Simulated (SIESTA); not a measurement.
HgS:

```
Hg S
1.0
     0.00000    2.92585    2.92585
     2.92585    0.00000    2.92585
     2.92585    2.92585    0.00000
Hg S
1 1
Direct
  0.00000 0.00000 0.00000
  0.75000 0.75000 0.75000
```

Measurements of this composition are mostly on another form, of space group No. 152.

* Program: SIESTA 5.4.2
* Task: relaxation of cell and atoms
* Functional: VV10
* Potentials or basis: PseudoDojo 0.4 standard (PBE files)
* Basis: DZP (energy shift 0.002 Ry)
* Grid cutoff: 800 Ry
* Energy shift: 0.002 Ry
* k mesh: 8 × 8 × 8
* Occupations: fermi-dirac, width 0.05 eV
* Spin: no spin polarisation

At the start: pressure 6.2 GPa; volume 25.05 Å³/atom.

Q: Where does the relaxation end?

A: Over 4 steps the energy falls by 41.2 meV/atom and the volume is 27.38 Å³/atom (+9.3 %); space group F-43m (No. 216, to 0.05 Å).

The path:
```csv
step,energy change (eV),largest force (eV/Å),pressure (GPa),volume (Å³)
1,0.0000,0.0000,6.21,50.09
2,-0.0090,0.0000,5.80,50.33
3,-0.0811,0.0008,0.66,54.11
4,-0.0823,0.0001,-0.04,54.75
```

Final structure:
```
Hg S
1.0
     0.00003    3.01393    3.01393
     3.01393    0.00003    3.01393
     3.01393    3.01393    0.00003
Hg S
1 1
Direct
  0.99999 0.99999 0.99999
  0.75000 0.75000 0.75000
```

Caveat: semicore shells carry a single zeta, which can move pressures by several GPa and volumes by a few percent; the non-local part is tabulated coarsely and may be off by about a percent; the potentials were made for another functional, which shifts forces and pressure; the basis of atomic orbitals isn't converged, which shifts pressures, moduli and gaps.

The VV10 cell relaxation behind this (2 atoms in its input) took 2.1 min of wall time on one thread of Arm Neoverse V1. Command: `siesta HgS.fdf > HgS.out 2>&1`. The host was shared, so the time is rough.
